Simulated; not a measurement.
Level of theory: DFT PBE, scalar-relativistic, plane waves, PAW. All cells share a 420 eV cutoff and Γ-centred k meshes spaced about 0.3 Å⁻¹ or finer (0.25 for metals, 2π included). No spin polarisation.

These are static total energies at zero pressure.

Two forms of Y2Al3Si2 were relaxed alike.

A.

```cif
data_structure
_symmetry_space_group_name_H-M 'P1'
_symmetry_Int_Tables_number 1
_cell_length_a 5.1584
_cell_length_b 5.5215
_cell_length_c 5.8797
_cell_angle_alpha 89.472
_cell_angle_beta 70.741
_cell_angle_gamma 66.326
_cell_volume 143.31
loop_
_atom_site_label
_atom_site_type_symbol
_atom_site_symmetry_multiplicity
_atom_site_Wyckoff_symbol
_atom_site_fract_x
_atom_site_fract_y
_atom_site_fract_z
_atom_site_occupancy
Y1 Y 1 a 0.90403 0.14645 0.00350 1
Y2 Y 1 a 0.23602 0.71068 0.42920 1
Al1 Al 1 a 0.50438 0.11581 0.55665 1
Al2 Al 1 a 0.62566 0.75985 0.87091 1
Al3 Al 1 a 0.91425 0.32420 0.50295 1
Si1 Si 1 a 0.82395 0.67779 0.22433 1
Si2 Si 1 a 0.31022 0.50922 0.90644 1
```

B.

```cif
data_structure
_symmetry_space_group_name_H-M 'Amm2'
_symmetry_Int_Tables_number 38
_cell_length_a 4.5042
_cell_length_b 7.9013
_cell_length_c 8.2119
_cell_angle_alpha 90.000
_cell_angle_beta 90.000
_cell_angle_gamma 90.000
_cell_volume 292.26
loop_
_atom_site_label
_atom_site_type_symbol
_atom_site_symmetry_multiplicity
_atom_site_Wyckoff_symbol
_atom_site_fract_x
_atom_site_fract_y
_atom_site_fract_z
_atom_site_occupancy
Y1 Y 4 d 0.00000 0.27275 0.87069 1
Al1 Al 4 e 0.50000 0.73482 0.12047 1
Al2 Al 2 b 0.50000 0.50000 0.38573 1
Si1 Si 2 a 0.00000 0.50000 0.14848 1
Si2 Si 2 b 0.50000 0.50000 0.83785 1
```

Question: Which would you expect to be lower, and how large is the difference?

Answer: A is lower, by 47 meV/atom. A has space group P1 (No. 1), 20.5 Å³/atom and no gap on its mesh; B has space group Amm2 (No. 38), 20.9 Å³/atom and no gap. Counting Al or Y atoms around Si (for each partner element, those within 1.25 times its shortest distance or 1.15 times the sum of covalent radii, where it is the nearest in units of that sum or under 1.3; a plus sign parts groups by distance over the sum of covalent radii; a slash parts the counts of unlike sites), A has Si 7/7+1 and B has Si 4+4/4+6. A holds Si–Si pairs (shortest 2.39 Å); in B the shortest Si–Si distance is 3.40 Å. In A, Y on its first site is surrounded by 5 Si at 3.00–3.36 Å, 7 Al at 3.08–3.31 Å, 3 Y at 3.63–3.79 Å and 1 Al at 3.88 Å; Al on its first site is surrounded by 2 Si at 2.63–2.67 Å, 2 Al at 2.72 Å, 1 Al at 2.92 Å, 5 Y at 3.20–3.35 Å and 1 Y at 3.88 Å; Si on its first site has 1 Si at 2.39 Å, 3 Al at 2.54–2.67 Å, 2 Y at 2.80–2.83 Å and 2 Y at 3.00–3.03 Å; 4 more sites not described. In B, Y has 4 Si at 2.82–2.90 Å, 6 Al at 3.05–3.12 Å, 1 Y at 3.59 Å and 3 Y at 4.12–4.31 Å; Al on a site of symmetry m is surrounded by 1 Si at 2.75 Å, 2 Al at 2.85–2.86 Å, 3 Si at 2.93–2.97 Å and 4 Y at 3.05–3.06 Å; Si on its first site has 4 Y at 2.82–2.90 Å, 6 Al at 2.93–2.98 Å and 2 Si at 3.40 Å; 2 more sites not described. Both come from trial cells of a structure search. A measured cell (COD), relaxed alike to C2/m, lies 213 meV/atom below the lower of the two.

With atoms moved at random, A came back. B had no clear such test and can be a saddle point.

Cost: 3 of the runs behind this (PBE cell relaxation; inputs of 7 atoms) needed 2.9 to 3.4 min of wall time each, on one thread of Intel Xeon at 2.7 GHz. Launch command: `dft run input.yaml --threads 1 --pin off --max-ram 2560MiB --backend cpu --events-out ev --progress --plain --runs-dir out`. The hosts were shared with other jobs. The program was a development build.
